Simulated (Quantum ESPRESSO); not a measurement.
Runs of Quantum ESPRESSO 7.5 on AlAs. It takes space group F-43m (No. 216, cubic). The conventional cell has a = 5.661 Å, b = 5.661 Å, c = 5.661 Å, α = 90.00°, β = 90.00°, γ = 90.00°. As (site symmetry -43m) has 4 Al at 2.45 Å as nearest neighbours. Around Al (site symmetry -43m) lie 4 As at 2.45 Å. 

```tsv
task	level	potentials or basis	spin	cell	k mesh	cutoff (eV)	smearing	form of the LDA correlation	most ionic steps	forc conv thr	etot conv thr	ion dynamics	other keys	mesh quality	gap on the mesh (eV)	pressure (GPa)	largest force (eV/Å)
band structure	PBE	PseudoDojo 0.4 FR PBE standard	SOC, no magnetisation	as given	8 × 8 × 8	1143	fermi-dirac 0.05 eV	-	-	-	-	-	-	not flagged	1.34	2.6	-
band structure	LDA	PseudoDojo 0.4.1 SR LDA standard	off	as given	8 × 8 × 8	1088	fermi-dirac 0.05 eV	PW92	-	-	-	-	-	not flagged	(a)	(b)	-
relaxation of the atoms	PBEsol	PseudoDojo 0.4 FR PBEsol standard	SOC, no magnetisation	atoms relaxed from: atoms moved at random, drawn with an rms of 0.05 Å	3 × 3 × 3	1143	fixed	-	40	0.0004 Ry/bohr	1e-05 Ry	bfgs	-	coarse	1.72	-	-
band structure	PBEsol	PseudoDojo 0.4.1 SR PBEsol standard	off	as given	8 × 8 × 8	1143	fermi-dirac 0.05 eV	-	-	-	-	-	-	not flagged	1.33	0.5	-
density of states	PW86PBE+D3(BJ)	SSSP 1.3 efficiency PBE	off	cell strained at random at fixed volume	8 × 8 × 8	748	gaussian 0.05 eV	-	-	-	-	-	-	not flagged	1.23	2.6	0.30
band structure	PBE	PseudoDojo 0.4.1 SR PBE standard	off	as given	8 × 8 × 8	1143	fermi-dirac 0.05 eV	-	-	-	-	-	-	not flagged	1.44	2.6	-
single point	PBE+D3	SG15 PBE 1.2	off	cell strained at random at fixed volume	8 × 8 × 8	1020	fermi-dirac 0.025 eV	-	-	-	-	-	mixing_mode = TF	not flagged	1.24	1.6	0.26
```

Question: Fill in the values left out.

Answer: (a) 1.35; (b) -1.5.

Caveats: some runs use coarse meshes; some levels on the path didn't converge (some runs); an odd mesh through Γ misses points on the zone boundary, where band edges often lie (some runs); the potentials were made for another functional, which shifts forces and pressure (some runs).

A k mesh can miss the band edges, and rows without SOC leave out spin-orbit coupling on As.

The runs don't all hold the same shells in valence.

Timing: 7 timed runs behind this (inputs of 2 atoms) needed 63 s to 5.8 min of wall time each (median 3.6 min), on one thread of Arm Neoverse V1 or Arm Neoverse V2. Of these: LDA band structure, 63 s; PBE band structure, 64 s; PBEsol band structure, 67 s; PBEsol relaxation with spin-orbit coupling, 3.6 min; PBE+D3 single point, 4.8 min; PBE band structure with spin-orbit coupling, 5.1 min. The times give a sense of scale, and aren't a controlled comparison. The hosts were shared with other jobs, which can slow a run.
